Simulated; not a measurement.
CaCl2 under strain

These are results of DFT PBEsol, scalar-relativistic, plane waves, PAW, not measurements. (420 eV cutoff, 6×6×4 k-mesh, Gaussian smearing of 0.02 eV, no spin polarisation)

Reference structure (relaxed):

```
CELL_PARAMETERS angstrom
3.31211 3.31211 0.00000
-3.31211 3.31211 0.00000
0.00000 0.00000 6.62421
ATOMIC_POSITIONS crystal
Ca 0.00000 0.00000 0.00000
Ca 0.50000 0.50000 0.50000
Cl 0.00000 0.50000 0.75000
Cl 0.50000 0.00000 0.75000
Cl 0.50000 0.00000 0.25000
Cl 0.00000 0.50000 0.25000
```

Deformation: biaxial strain in the a-b plane, with the length and tilt of c and the atoms relaxed, all within the symmetry that the strain leaves. Energies are extrapolated to zero smearing. Gaps are Kohn–Sham gaps over the whole zone.

(1) Give the structure at -6.0 %.

Answers

(1)
```
CELL_PARAMETERS angstrom
3.11338 3.11338 0.00000
-3.11338 3.11338 0.00000
0.00000 0.00000 6.81443
ATOMIC_POSITIONS crystal
Ca 0.00000 0.00000 0.00000
Ca 0.50000 0.50000 0.50000
Cl 0.00000 0.50000 0.75000
Cl 0.50000 0.00000 0.75000
Cl 0.50000 0.00000 0.25000
Cl 0.00000 0.50000 0.25000
```
Space group I4/mmm (139), 66.8 meV/atom over the relaxed crystal.

This fluorite-type form isn't the usual stable structure of the compound.

Cost: 14 of the runs behind this (inputs of 6 atoms) took 5.6 to 28 s of wall time each (median 21 s), on one thread (processor not recorded). For example: PBEsol single point, 5.6 s; PBEsol cell relaxation (6 runs), 21 to 28 s each. Each time covers all that its run computed. The program was a development build.
